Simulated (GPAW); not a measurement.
## Nb2InS4 in GPAW: the effect of functional

Nb2InS4, a slab with vacuum:

```xyz
7
Lattice="3.3389 0.0000 0.0000 -1.6694 2.8915 0.0000 0.0000 0.0000 26.8756" Properties=species:S:1:pos:R:3 pbc="T T T"
S     0.0000    1.9277    7.5000
Nb    1.6694    0.9638    9.0650
S     0.0000    1.9277   10.6300
In    0.0000    1.9277   13.4378
S     0.0000    1.9277   16.2456
Nb    1.6694    0.9638   17.8106
S     0.0000    1.9277   19.3756
```

The cell isn't the ideal one: the (0 0 1) slab of NbInS2, cut from the database cell, not relaxed.

Alike in all runs:

```yaml
Program: GPAW 26.7.0
Task: single point
Cutoff: 450 eV
Basis: pw
k_mesh: 9 × 9 × 1
Occupations: fermi-dirac, width 0.05 eV
Spin: no spin polarisation
```

Task: One run gave: largest force 0.26 eV/Å; work function 6.26 eV. Which functional did it use?
A. WC
B. r2SCAN
C. revPBE
D. LDA
E. BEEF-vdW

Result: E.

| functional | potentials or basis | largest force (eV/Å) | work function (eV) |
| --- | --- | --- | --- |
| LDA | the program's PAW data sets (release 1.2.1) made for this functional | 0.87 | 6.16 |
| PBE | GPAW PAW data sets (gpaw-data 1.2.1) | 0.28 | 5.93 |
| PBEsol | PAW data sets generated in the run's folder for this functional | 0.61 | 5.97 |
| RPBE | the program's PAW data sets (release 1.2.1) made for this functional | 0.24 | 5.84 |
| r2SCAN | GPAW PAW data sets (gpaw-data 1.2.1) | 0.46 | 6.09 |
| vdW-DF-cx | GPAW PAW data sets (gpaw-data 1.2.1) | 0.32 | 6.07 |
| BEEF-vdW | GPAW PAW data sets (gpaw-data 1.2.1) | 0.26 | 6.26 |
| revPBE | the program's PAW data sets (release 1.2.1) made for this functional | 0.24 | 5.84 |
| WC | PAW data sets generated in the run's folder for this functional | 0.57 | 5.97 |

Caveats: the PAW data sets were made with another functional, which shifts forces and pressure a little (some runs).

Not every run made on this cell is shown here.

Run times: 9 timed runs behind this (inputs of 7 atoms) needed 85 s to 4.5 min of wall time each (median 89 s), on one thread of Arm Neoverse V2. For example: RPBE single point, 85 s; PBE single point, 89 s; WC single point, 89 s; revPBE single point, 89 s; vdW-DF-cx single point, 90 s; r2SCAN single point, 4.5 min. Each time covers all that its run computed. The hosts were shared with other jobs, which can slow a run.
